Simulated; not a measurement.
## CsH: strain energy, fitted

CsH, Fm-3m, a = 6.433 Å. The program: PBE, PAW, 420 eV, Γ-centred 6×6×4 mesh on 4 atoms, Gaussian smearing 0.02 eV; no spin polarisation. Series: equal strain along all axes, cell held, atoms fixed by symmetry; x is the strain in per cent. y is the free energy over the unstrained cell, V0 = 33.278 Å³/atom.

| x (%) | y (meV/atom) |
| --- | --- |
| -6.0 | ? |
| -4.0 | 15.45 |
| -2.0 | 3.71 |
| 0.0 | 0.00 |
| 2.0 | 3.10 |
| 4.0 | 11.96 |
| 6.0 | 25.67 |

Question: Fit y = c2 x² + c3 x³ to the other rows, turn c2 into a modulus, and predict the missing energy.

Answer: Least squares on the rows shown. y = 0.86192 x² − 0.025208 x³. In eV per unit strain² c2 is 8.619; the stiffness is B for this strain (E = 9/2 B V0 ε², shape held): 2 × 8.619 × 160.2 / (9 × 33.278) = 9.2 GPa. The unstrained cell keeps some stress along the strain, worth a slope of -0.06 meV/atom per %, which the form leaves out. At x = -6.0 the fit asked for gives 36.47 meV/atom. The run gave 36.59 meV/atom, so the fit is 0.12 meV/atom too low, within the rms miss on the fitted rows (0.13 meV/atom).

Run times: 14 of the runs behind this (inputs of 4 atoms) took 2.1 to 7.8 s of wall time each (median 4.1 s), on one thread (processor not recorded). The program was a development build.
